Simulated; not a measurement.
## Hf$_{3}$N$_{2}$: a faulty run and its cure

Someone meant to compute Hf$_{3}$N$_{2}$ with PBEsol, plane waves and PAW and wrote this input.

```yaml
crystal:
  lattice:
    - [1.5994260774, 0.9234290764, 7.7548432223]
    - [-1.5994260774, 0.9234290764, 7.7548432223]
    - [0.0, -1.8468581527, 7.7548432223]
  atoms:
    - { symbol: Hf, position: [0.8146445102, 0.7585954999, 0.7594063075] }
    - { symbol: Hf, position: [0.236702977, 0.2033403238, 0.2264409999] }
    - { symbol: Hf, position: [0.0506804605, -0.0122052793, -0.0472154096] }
    - { symbol: "N", position: [0.5762128094, 0.6151254038, 0.6277859628] }
    - { symbol: "N", position: [0.407116859, 0.4117109835, 0.3654087977] }
basis:
  ecutwfc: 420
kpoints:
  mp_grid: { grid: [6, 6, 6] }
hamiltonian:
  xc: pbesol
scf:
  occupations: { method: gaussian, width: 0.1 }
output:
  forces: true
  stress: true
  eigenvalues: true
relax:
  adjacent_minimum: "off"
  f_tol: 0.005
  max_steps: 1
  cell: { stress_tol: 0.05 }
```

Command:

```bash
dft run input.yaml --threads 1 --pin off --max-ram 2560MiB --backend cpu --events-out ev --progress --plain --runs-dir out
```

Output, shortened (HF is the Harris–Foulkes energy, dr2 the density residual in eV):

```text
Pseudopotential: N, paw, valence charge 5, recommended cutoff 420 eV (normal)
Crystal: 5 atoms, lattice volume = 68.721 Å³
Basis set: ecut = 420 eV, 1351 PW (Γ), FFT grids on a1−a3, a2−a3, a3, exchange–correlation on 48×48×108 points (8 copies of the dense FFT grid, shifted against one another)
Bands: 53, of which v1, the nominal top of the filled ones, is band 44 counted from 1 (43 counted from 0)
Symmetry: 1 space group operations
Space group: P1 (ITA 1), of the structure as read, at distance tolerance 4.1e-5 Å
k-points: 112 of 216 (time reversal used)
PAW frozen core: Hf, regenerated for the run's functional, and the local potential with it (the file was generated under x = pbe(κ = 0.804, μ = 0.2195), c = pbe(β = 0.0667))
PAW frozen core: N, regenerated for the run's functional, and the local potential with it (the file was generated under x = pbe(κ = 0.804, μ = 0.2195), c = pbe(β = 0.0667))
Initial density: superposition of atomic densities, corrected by the library's trained network
SCF iter   1: HF=-47558.377634 eV  Δρ=1.04e-2  dr2=1.60e-1
SCF iter   2: HF=-47558.359083 eV  Δρ=3.91e-3  dr2=3.65e-2
SCF iter   3: HF=-47558.355766 eV  Δρ=1.71e-3  dr2=8.36e-3
SCF iter   4: HF=-47558.355023 eV  Δρ=8.49e-4  dr2=9.05e-4
   ...
SCF iter  12: HF=-47558.354379 eV  Δρ=1.11e-6  dr2=1.44e-9
SCF iter  13: HF=-47558.354379 eV  Δρ=3.85e-7  dr2=8.78e-11
SCF iter  14: F=-47558.354379 eV  HF=-47558.354379 eV  Δρ=1.17e-7  dr2=1.99e-11
SCF 1 converged in 14 iterations: F = -47558.354379 eV  dr2 = 1.99e-11
relax step   1: F+E_penalty+E_count = -47558.35437892 eV  Δ(F+E_penalty+E_count) = +0.000e0 eV  max|allowed force component| = 2.112e0 eV/Å  Δτ_max = 0.0000 Å  P = +1.376 GPa  Ω = 68.721 Å³  (14 SCF iters, accepted)
Step failed. What follows is not a result of the run: it is the report of the last solve that finished, which converged after 14 SCF iterations.
Free energy (F): -47558.354379 eV
E sigma→0 (E₀):  -47558.349298 eV
Entropy (-TS):   -0.010161 eV (-2.032 meV/atom)
Fermi energy:    21.850877 eV
--- Forces (eV/Å), atoms counted from 1 ---
  atom   1  Hf    -0.68519946     0.00932548     0.38035122
  atom   2  Hf    -0.68849496    -0.09423397    -0.83883086
  atom   3  Hf    -1.69694026    -1.26804514     1.61538620
  atom   4  N      2.11208064     1.43087046     0.51391209
  atom   5  N      0.95855365    -0.07791716    -1.67081694
--- Stress (GPa, compression-positive) ---
        2.453271       0.912500      -2.259140
        0.912500       2.079306      -1.981042
       -2.259140      -1.981042      -0.405738
  P = ⅓ Tr σ = 1.3756 GPa (13.756 kbar)
```

Question: What is the cause?
A. A cutoff far under the potentials' need
B. Two atoms' positions swapped
C. A smearing wider than the gap allows
D. A smearing that washes the moments out
E. A relaxation cut at too few steps

Answer: E. Forces or stress still stood over their tolerances at the last step allowed. The cure is more steps.

The change to the input:

```diff
 relax:
-  max_steps: 1
+  max_steps: 100
```

The mended run converges, with a pressure of -0.03 GPa, no gap.

The mended run took 3 min on 1 thread of Oxide Virtual Turin-like Processor (Zen 5), with other jobs on the host, peak memory 0.59 GiB.